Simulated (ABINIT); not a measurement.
CaS (Oldhamite):

```
CELL_PARAMETERS angstrom
0.00000 2.84300 2.84300
2.84300 0.00000 2.84300
2.84300 2.84300 0.00000
ATOMIC_POSITIONS crystal
Ca 0.00000 0.00000 0.00000
S 0.50000 0.50000 0.50000
```

Base run:

```yaml
Program: ABINIT 10.8.3 (patched build)
Functional: PBE0
Potentials_or_basis: SPMS NC PBE v1.0
Cutoff: 490 eV
k_mesh: 6 × 6 × 6
Occupations: fixed
Spin: no spin polarisation
```

Its results: band gap on the k mesh 4.08 eV, indirect (least direct gap 5.01 eV); pressure 0.1 GPa.

After a change of settings the same cell gave: band gap on the k mesh 2.34 eV, indirect (least direct gap 3.15 eV); pressure 0.6 GPa. Which change was it?
A. functional from PBE0 to PBEsol
B. functional from PBE0 to HSE06
C. functional from PBE0 to PBE

C.

PBE0 gives the wider gap, since exact exchange removes part of the self-interaction.

Caveats: the potentials were made for another functional, which shifts forces and pressure (some runs).

Wall-clock times with 2 atoms in the input: PBE single point, 1.4 s; PBEsol single point, 1.5 s; PBE0 single point, 17 min; HSE06 single point, 18 min. They ran on 8 MPI ranks of Arm Neoverse V1. This isn't a like-for-like benchmark. The hosts were shared with other jobs, which can slow a run.
